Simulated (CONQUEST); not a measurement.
The system is GaP.

```
Ga P
1.0
     3.85409    0.00000    0.00000
     0.00000    3.85409    0.00000
     0.00000    0.00000    5.45050
Ga P
2 2
Direct
  0.00000 0.00000 0.00000
  0.50000 0.50000 0.50000
  0.00000 0.50000 0.25000
  0.50000 0.00000 0.75000
```

```yaml
Program: CONQUEST 1.3
Task: single point
Functional: PBE
Potentials_or_basis: PseudoDojo NC PBE, DZP, grid cutoff 120 Ha
k_mesh: 7 × 7 × 5
Occupations: fermi-dirac, width 0.05 eV
Spin: no spin polarisation
```

On this cell: pressure 3.4 GPa; largest force zero by symmetry; band gap on the k mesh 1.54 eV.

The same run follows on a disturbed copy (atoms moved at random, drawn with an rms of 0.05 Å):

```
CELL_PARAMETERS angstrom
3.85409 0.00000 0.00000
0.00000 3.85409 0.00000
0.00000 0.00000 5.45050
ATOMIC_POSITIONS crystal
Ga 0.00885 0.00717 0.99145
Ga 0.50885 0.50717 0.49145
P 0.00019 0.50025 0.24738
P 0.50019 0.00025 0.74738
```

Task: What changes?

Result: The energy moves by +7.8 meV/atom; pressure 3.5 GPa; largest force 0.591 eV/Å; band gap on the k mesh 1.36 eV.

Forces on the atoms (eV/Å):
```
Ga  -0.397 -0.262  0.349
Ga  -0.397 -0.262  0.349
P    0.387  0.252 -0.345
P    0.387  0.252 -0.345
```

Caveats: the box holds several primitive cells, so bands are folded and the points are those of the box's own zone; an odd mesh through Γ misses points on the zone boundary, where band edges often lie; the basis of atomic orbitals isn't converged, which shifts pressures, moduli and gaps.

Cost: of two timed runs behind this (PBE single point), the shorter took 55 s of wall time and the longer 1.7 min, on one thread of Intel Xeon Platinum 8259CL (Skylake/Cascade Lake) or Intel Xeon Platinum 8488C (Sapphire Rapids). Launch command: `Conquest`. The hosts were shared, so the times are rough.
